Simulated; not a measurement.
Structure: a 4-atom cell of CaAlSiH (P3m1) from a materials database, at its r2SCAN minimum. Space group P3m1 (No. 156), trigonal; conventional cell a = 4.128 Å, c = 4.724 Å, 17.43 Å³ an atom. Ca is surrounded by 3 H at 2.42 Å and 6 Si at 3.14–3.58 Å; Al is surrounded by 1 H at 1.73 Å and 3 Si at 2.44 Å; Si is surrounded by 3 Al at 2.44 Å and 6 Ca at 3.14–3.58 Å; H is surrounded by 1 Al at 1.73 Å and 3 Ca at 2.42 Å.

4 runs of a PAW code on this cell differ in the functional (and in the settings that go with it). Levels are in eV from each run's valence top; v1 is the last filled band, c1 the first empty one.

Run A, mean stress -0.1 GPa (compression positive):

| point | v5 | v3 | v1 | c1 | c2 | c3 |
| --- | --- | --- | --- | --- | --- | --- |
| Γ | -11.18 | -2.11 | -0.81 | 2.94 | 4.04 | 4.04 |
| M | -8.89 | -3.71 | -0.81 | 1.50 | 3.33 | 3.67 |
| K | -8.27 | -4.54 | -0.74 | 2.10 | 3.69 | 4.88 |
| A | -10.45 | -0.34 | 0.00 | 2.86 | 2.86 | 3.85 |
| L | -8.68 | -5.29 | -2.16 | 2.33 | 4.16 | 5.47 |
| H | -8.15 | -5.03 | -2.08 | 2.65 | 5.42 | 5.98 |

Run B, mean stress 0.0 GPa (compression positive):

| point | v5 | v3 | v1 | c1 | c2 | c3 |
| --- | --- | --- | --- | --- | --- | --- |
| Γ | -10.34 | -1.88 | -0.80 | 2.01 | 2.94 | 2.94 |
| M | -8.22 | -3.44 | -0.82 | 0.63 | 2.39 | 2.79 |
| K | -7.65 | -4.17 | -0.76 | 1.14 | 2.70 | 3.64 |
| A | -9.69 | -0.36 | 0.00 | 1.76 | 1.76 | 2.66 |
| L | -8.03 | -4.84 | -2.05 | 1.43 | 3.12 | 4.40 |
| H | -7.55 | -4.61 | -1.84 | 1.86 | 4.06 | 4.47 |

Run C, mean stress -3.1 GPa (compression positive):

| point | v5 | v3 | v1 | c1 | c2 | c3 |
| --- | --- | --- | --- | --- | --- | --- |
| Γ | -9.97 | -1.95 | -0.89 | 1.50 | 2.58 | 2.58 |
| M | -7.93 | -3.31 | -0.91 | 0.29 | 1.87 | 2.23 |
| K | -7.39 | -4.13 | -0.84 | 0.73 | 2.17 | 3.08 |
| A | -9.32 | -0.43 | 0.00 | 1.37 | 1.37 | 2.14 |
| L | -7.77 | -4.69 | -2.05 | 1.03 | 2.51 | 3.77 |
| H | -7.31 | -4.46 | -1.87 | 1.27 | 3.41 | 3.84 |

Run D, mean stress 0.0 GPa (compression positive):

| point | v5 | v3 | v1 | c1 | c2 | c3 |
| --- | --- | --- | --- | --- | --- | --- |
| Γ | -11.07 | -2.03 | -0.80 | 2.30 | 3.37 | 3.37 |
| M | -8.79 | -3.64 | -0.80 | 0.88 | 2.67 | 3.01 |
| K | -8.17 | -4.44 | -0.73 | 1.46 | 3.04 | 4.19 |
| A | -10.34 | -0.35 | 0.00 | 2.22 | 2.22 | 3.19 |
| L | -8.57 | -5.20 | -2.12 | 1.68 | 3.48 | 4.79 |
| H | -8.05 | -4.94 | -2.00 | 2.00 | 4.72 | 5.27 |

Q: Match the runs to LDA, r2SCAN, HSE06, PBE0.

A: A is PBE0, B is r2SCAN, C is LDA, D is HSE06. In order of the gap: LDA 0.26, r2SCAN 0.63, HSE06 0.88, PBE0 1.50 eV.

Spin-unpolarised throughout; all numbers are computed.

The stress of a hybrid is loosely converged in these runs.

The meshes of the hybrids are coarse, so their gaps aren't converged to the digits shown.

Wall time of the runs with 4 atoms in the input: LDA single point, 11 s; PBE relaxation, 13 s; PBE band structure, 13 s; r2SCAN single point, 29 s; r2SCAN relaxation, 38 s; PBE0 single point, 1.9 min; HSE06 single point, 1.9 min. They ran on 2 threads of Arm Neoverse N1. Launch command: `dft run input.yaml --threads 2 --pin off --max-ram 2211MiB --backend cpu --events-out ev --progress --plain --runs-dir out`. This isn't a like-for-like benchmark. The hosts were shared, so the times are rough. The program was a development build.
